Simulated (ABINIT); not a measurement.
The system is CeO.

```
Ce O
1.0
     0.00000    2.48314    2.48314
     2.48314    0.00000    2.48314
     2.48314    2.48314    0.00000
Ce O
1 1
Direct
  0.00000 0.00000 0.00000
  0.50000 0.50000 0.50000
```

The cell comes from a database or a generator and needn't be the stable form of this composition.

```yaml
Program: ABINIT 10.8.3 (patched build)
Task: relaxation of cell and atoms
Functional: PBEsol
Potentials_or_basis: JTH PAW PBE v2.0
Cutoff: 718 eV
k_mesh: 7 × 7 × 7
Occupations: fermi-dirac, width 0.05 eV
Spin: collinear spin, ferromagnetic start
Starting_moments: "[1.0, 0.0] μB"
Hubbard_terms: Ce f U = 5 eV, J = 0.9 eV
```

At the start: pressure -3.5 GPa; volume 15.31 Å³/atom.

Task: How do energy, volume and symmetry change on relaxing?

Result: Over 4 steps the energy falls by 3.6 meV/atom and the volume is 14.99 Å³/atom (-2.1 %); space group Fm-3m (No. 225, to 0.05 Å); moment 0.00 μB per cell.

Step by step:
```
step  energy change (eV)  largest force (eV/Å)  pressure (GPa)  volume (Å³)
   1              0.0000                0.0000           -3.52        30.62
   2             -0.0054                0.0000           -1.77        30.29
   3             -0.0072                0.0000            0.02        29.97
   4             -0.0072                0.0000            0.00        29.98
```

Final structure:
```
Ce O
1.0
     0.00000    2.46556    2.46556
     2.46556    0.00000    2.46556
     2.46556    2.46556    0.00000
Ce O
1 1
Direct
  0.00000 0.00000 0.00000
  0.50000 0.50000 0.50000
```

Caveat: Libxc's GGAs can fail where the two spin gradients oppose each other; the magnetic or orbital state may not be the lowest; the PAW data sets were made with another functional, which shifts forces and pressure a little.

Timing: a run of the PBEsol+U cell relaxation behind this (2 atoms in its input) needed 8.6 min (wall time) on one thread of Arm Neoverse V1. Launch command: `abinit run.abi > log 2>&1`. The host was shared with other jobs, which can slow a run.
